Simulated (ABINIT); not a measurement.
# LaTe (Fm-3m) in ABINIT: a series of runs

Aim: see how the results for LaTe move with the level of theory and the settings. Levels: LDA-PZ, PBEsol. Tasks: single point.

Everything below comes from runs of ABINIT 10.8.3 (patched build). Logs are shortened: lines on timing, memory, paths and dates and some standing lists are left out, and cuts for length are marked. The log counts tension as positive stress, the text compression.

**1. Starting point**

Symmetry: Fm-3m, No. 225, cubic system. The conventional cell has a = 6.436 Å, b = 6.436 Å, c = 6.436 Å, α = 90.00°, β = 90.00°, γ = 90.00°. La (site symmetry m-3m) is surrounded by 6 Te at 3.22 Å. Around Te (site symmetry m-3m) lie 6 La at 3.22 Å.

**2. Single point, LDA-PZ**

run.abi

```
pp_dirpath "./"
pseudos "La_sc.hgh, Te.hgh"

acell 3*1.0 Angstrom
rprim
     0.0000000000     3.2180000000     3.2180000000
     3.2180000000     0.0000000000     3.2180000000
     3.2180000000     3.2180000000     0.0000000000
ntypat 2
znucl 57 52
natom 2
typat 1 2
xred
     0.0000000000     0.0000000000     0.0000000000
     0.5000000000     0.5000000000     0.5000000000

ecut 41.0

kptopt 1
ngkpt 5 5 5
nshiftk 1
shiftk 0.0 0.0 0.0

ixc 2

nband 16
occopt 3
tsmear 0.05 eV

nstep 100
tolvrs 1.0e-10

iomode 3
prtwf 0
prtden 0
prteig 0
prtebands 0
enunit 2
```

Potentials or basis: HGH LDA semicore.

Run with:

```bash
$ abinit run.abi > log 2>&1
```

run.abo:

```text
.Version 10.8.3 of ABINIT
 Symmetries : space group Fm -3 m (#225); Bravais cF (face-center cubic)
================================================================================
 Values of the parameters that define the memory need of the present run
     intxc =       0    ionmov =       0      iscf =       7    lmnmax =       7
     lnmax =       7     mgfft =      50  mpssoang =       4    mqgrid =    3001
     natom =       2  nloc_mem =       1    nspden =       1   nspinor =       1
    nsppol =       1      nsym =      48    n1xccc =       0    ntypat =       2
    occopt =       3   xclevel =       1
       mpw =        5672          nfft =      125000          nkpt =          10
================================================================================
================================================================================

--------------------------------------------------------------------------------
------------- Echo of variables that govern the present computation ------------
--------------------------------------------------------------------------------
 -outvars: echo values of preprocessed input variables --------
            acell      1.8897261259E+00  1.8897261259E+00  1.8897261259E+00 Bohr
              amu      1.38905500E+02  1.27600000E+02
             ecut      4.10000000E+01 Hartree
           enunit           2
              ixc           2
         kptrlatt        5    0    0      0    5    0      0    0    5
          kptrlen      4.30001439E+01
            natom           2
            nband          16
            ngfft          50      50      50
             nkpt          10
            nstep         100
             nsym          48
           ntypat           2
           occopt           3
           prtden           0
        prtebands           0
           prteig           0
            prtwf           0
            rprim      0.0000000000E+00  3.2180000000E+00  3.2180000000E+00
                       3.2180000000E+00  0.0000000000E+00  3.2180000000E+00
                       3.2180000000E+00  3.2180000000E+00  0.0000000000E+00
          spgroup         225
           tolvrs      1.00000000E-10
           tsmear      1.83746611E-03 Hartree
            typat      1  2
           xangst      0.0000000000E+00  0.0000000000E+00  0.0000000000E+00
                       3.2180000000E+00  3.2180000000E+00  3.2180000000E+00
            xcart      0.0000000000E+00  0.0000000000E+00  0.0000000000E+00
                       6.0811386732E+00  6.0811386732E+00  6.0811386732E+00
             xred      0.0000000000E+00  0.0000000000E+00  0.0000000000E+00
                       5.0000000000E-01  5.0000000000E-01  5.0000000000E-01
            znucl       57.00000   52.00000

================================================================================

 chkinp: Checking input parameters for consistency.

[... 128 lines left out ...]
 ----iterations are completed or convergence reached----

 Mean square residual over all n,k,spin=   55.193E-07; max=  17.311E-05
 reduced coordinates (array xred) for    2 atoms
       0.000000000000      0.000000000000      0.000000000000
       0.500000000000      0.500000000000      0.500000000000
 rms dE/dt=  0.0000E+00; max dE/dt=  0.0000E+00; dE/dt below (all hartree)
    1       0.000000000000      0.000000000000      0.000000000000
    2       0.000000000000      0.000000000000      0.000000000000

 cartesian coordinates (angstrom) at end:
    1      0.00000000000000     0.00000000000000     0.00000000000000
    2      3.21800000000000     3.21800000000000     3.21800000000000

 cartesian forces (hartree/bohr) at end:
    1     -0.00000000000000    -0.00000000000000    -0.00000000000000
    2     -0.00000000000000    -0.00000000000000    -0.00000000000000
 frms,max,avg= 0.0000000E+00 0.0000000E+00   0.000E+00  0.000E+00  0.000E+00 h/b

 cartesian forces (eV/Angstrom) at end:
    1     -0.00000000000000    -0.00000000000000    -0.00000000000000
    2     -0.00000000000000    -0.00000000000000    -0.00000000000000
 frms,max,avg= 0.0000000E+00 0.0000000E+00   0.000E+00  0.000E+00  0.000E+00 e/A
 length scales=  1.889726125908  1.889726125908  1.889726125908 bohr
              =  1.000000000000  1.000000000000  1.000000000000 angstroms
 Fermi (or HOMO) energy (hartree) =   0.15668   Average Vxc (hartree)=  -0.34557
 Eigenvalues (hartree) for nkpt=  10  k points:
 kpt#   1, nband= 16, wtk=  0.00800, kpt=  0.0000  0.0000  0.0000 (reduced coord)
  -1.11607   -0.49049   -0.49049   -0.49049   -0.30413    0.07072    0.07072    0.07072
   0.14662    0.14662    0.14662    0.17046    0.17046    0.20447    0.27969    0.33199
      occupation numbers for kpt#   1
   2.00000    2.00000    2.00000    2.00000    2.00000    2.00000    2.00000    2.00000
   1.99166    1.99166    1.99166    0.00110    0.00110    0.00000    0.00000    0.00000
 prteigrs : prtvol=0 or 1, do not print more k-points.

 Fermi (or HOMO) energy (eV) =   4.26350   Average Vxc (eV)=  -9.40353
 Eigenvalues (   eV  ) for nkpt=  10  k points:
 kpt#   1, nband= 16, wtk=  0.00800, kpt=  0.0000  0.0000  0.0000 (reduced coord)
 -30.36977  -13.34692  -13.34692  -13.34692   -8.27590    1.92446    1.92446    1.92446
   3.98972    3.98972    3.98972    4.63858    4.63858    5.56400    7.61082    9.03383
 prteigrs : prtvol=0 or 1, do not print more k-points.

--- !EnergyTerms
iteration_state     : {dtset: 1, }
comment             : Components of total free energy in Hartree
kinetic             :  1.09984083801802E+01
hartree             :  4.63745508877618E+00
xc                  : -6.15766198616097E+00
Ewald energy        : -3.55060183977575E+01
psp_core            :  3.69276710587895E+00
local_psp           : -1.75501378199194E+01
non_local_psp       : -2.27151581861392E-01
internal            : -4.01123392108638E+01
'-kT*entropy'       : -6.31897090047382E-04
total_energy        : -4.01129711079539E+01
total_energy_eV     : -1.09152955029241E+03
band_energy         : -5.54567722396327E+00
...

 Cartesian components of stress tensor (hartree/bohr^3)
  sigma(1 1)=  1.05331175E-04  sigma(3 2)=  0.00000000E+00
  sigma(2 2)=  1.05331175E-04  sigma(3 1)=  0.00000000E+00
  sigma(3 3)=  1.05331175E-04  sigma(2 1)=  0.00000000E+00

-Cartesian components of stress tensor (GPa)         [Pressure= -3.0990E+00 GPa]
- sigma(1 1)=  3.09895017E+00  sigma(3 2)=  0.00000000E+00
- sigma(2 2)=  3.09895017E+00  sigma(3 1)=  0.00000000E+00
- sigma(3 3)=  3.09895017E+00  sigma(2 1)=  0.00000000E+00

== END DATASET(S) ==============================================================
================================================================================

 -outvars: echo values of variables after computation  --------
            acell      1.8897261259E+00  1.8897261259E+00  1.8897261259E+00 Bohr
           etotal     -4.0112971108E+01
            fcart     -0.0000000000E+00 -0.0000000000E+00 -0.0000000000E+00
                      -0.0000000000E+00 -0.0000000000E+00 -0.0000000000E+00
            rprim      0.0000000000E+00  3.2180000000E+00  3.2180000000E+00
                       3.2180000000E+00  0.0000000000E+00  3.2180000000E+00
                       3.2180000000E+00  3.2180000000E+00  0.0000000000E+00
           strten      1.0533117539E-04  1.0533117539E-04  1.0533117539E-04
                       0.0000000000E+00  0.0000000000E+00  0.0000000000E+00
           xangst      0.0000000000E+00  0.0000000000E+00  0.0000000000E+00
                       3.2180000000E+00  3.2180000000E+00  3.2180000000E+00
             xred      0.0000000000E+00  0.0000000000E+00  0.0000000000E+00
                       5.0000000000E-01  5.0000000000E-01  5.0000000000E-01
 Calculation completed.
```

Run time: 57 s. Hardware: 1 thread of Intel Xeon 6975P-C (Granite Rapids), shared host; peak memory 0.09 GiB.

What came out:

* Free energy: -1091.5296 eV
* Pressure: -3.1 GPa
* Band gap on the k mesh: none (metal or under the smearing width)
* Valence electrons inside the program's atomic spheres: La 6.05; Te 2.22

Levels at points of the mesh, in eV from the Fermi level:
```csv
k point,band 6,band 7,band 8,band 9,band 10,band 11
"(0.00, 0.00, 0.00)",-2.34,-2.34,-2.34,-0.27,-0.27,-0.27
```

Caveat: HGH potentials are hard and often keep d shells in the core, so these values are rough. The run has no spin-orbit coupling, so splittings on La, Te are missing.

**3. Single point, PBEsol**

run.abi

```
# Pseudopotentials
pp_dirpath "./"
pseudos "La.upf, Te.upf"

# Structure
acell 4.5509392437 4.5509392437 4.5509392437 Angstrom
rprim
     0.0000000000     0.7071067812     0.7071067812
     0.7071067812     0.0000000000     0.7071067812
     0.7071067812     0.7071067812     0.0000000000
ntypat 2
znucl 57 52
natom 2
typat 1 2
xred
     0.0000000000     0.0000000000     0.0000000000
     0.5000000000     0.5000000000     0.5000000000

# Plane-wave basis
ecut 50.0

# k points
kptopt 1
ngkpt 5 5 5
nshiftk 1
shiftk 0.0 0.0 0.0

# Exchange and correlation
ixc -116133

# Bands and occupations
nband 21
occopt 3
tsmear 0.05 eV

# SCF cycle
nstep 100
tolvrs 1.0e-10

# Output
iomode 3
prtwf 0
prtden 0
prteig 0
prtebands 0
prtvol 2
```

Potentials or basis: PseudoDojo NC SR PBEsol v0.4.1 standard.

Run with:

```bash
$ abinit run.abi > log 2>&1
```

It took 5.3 min on 1 thread of Intel Xeon Platinum 8259CL at 2.50GHz (Skylake/Cascade Lake), shared host; peak memory 0.14 GiB.

The run converged. Its results:

* Free energy: -3807.1516 eV
* Pressure: -1.3 GPa
* Band gap on the k mesh: none (metal or under the smearing width)
* Valence electrons inside the program's atomic spheres: La 6.04; Te 11.97

Levels at points of the mesh, in eV from the Fermi level:
```
           k point  band 11  band 12  band 13  band 14  band 15  band 16
(0.00, 0.00, 0.00)    -2.31    -2.31    -2.31    -0.03    -0.03    -0.03
```

The run has no spin-orbit coupling, so splittings on La, Te are missing.
